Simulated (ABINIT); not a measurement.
A run of ABINIT 10.8.3 (patched build) is set up as follows.

Contents of run.abi:

```
# Pseudopotentials
pp_dirpath "./"
pseudos "Mg.upf, Na.upf, F.upf"

# Structure
acell 7.4660036725 7.4660036725 7.4660036725
rprim
     1.0000000000     0.0000000000     0.0000000000
     0.0000000000     1.0000000000     0.0000000000
     0.0000000000     0.0000000000     1.0000000000
ntypat 3
znucl 12 11 9
natom 5
typat 1 2 3 3 3
xred
     0.5000000000     0.5000000000     0.5000000000
     0.0000000000     0.0000000000     0.0000000000
     0.0000000000     0.5000000000     0.5000000000
     0.5000000000     0.0000000000     0.5000000000
     0.5000000000     0.5000000000     0.0000000000

# Plane-wave basis
ecut 40.0

# k points
kptopt 1
ngkpt 5 5 5
nshiftk 1
shiftk 0.0 0.0 0.0

# Exchange and correlation
ixc 7

# Bands and occupations
nband 24
occopt 3
tsmear 0.05 eV

# SCF cycle
nstep 100
tolvrs 1.0e-10

# Output
iomode 3
prtwf 0
prtden 0
prteig 0
prtebands 0
enunit 1
```

Potentials or basis: PseudoDojo NC SR LDA v0.4.1 standard.

Run with:

```console
$ abinit run.abi > log 2>&1
```

Q: Estimate the pressure.

A: -6.7 GPa.

Q: Estimate the band gap on the k mesh.

A: 5.72 eV, indirect (least direct gap 6.11 eV).

Caveat: an odd mesh through Γ misses points on the zone boundary, where band edges often lie.

A run of the LDA single point behind this (5 atoms in its input) needed 44 s of wall time on one thread of Arm Neoverse V1. The host was shared with other jobs.
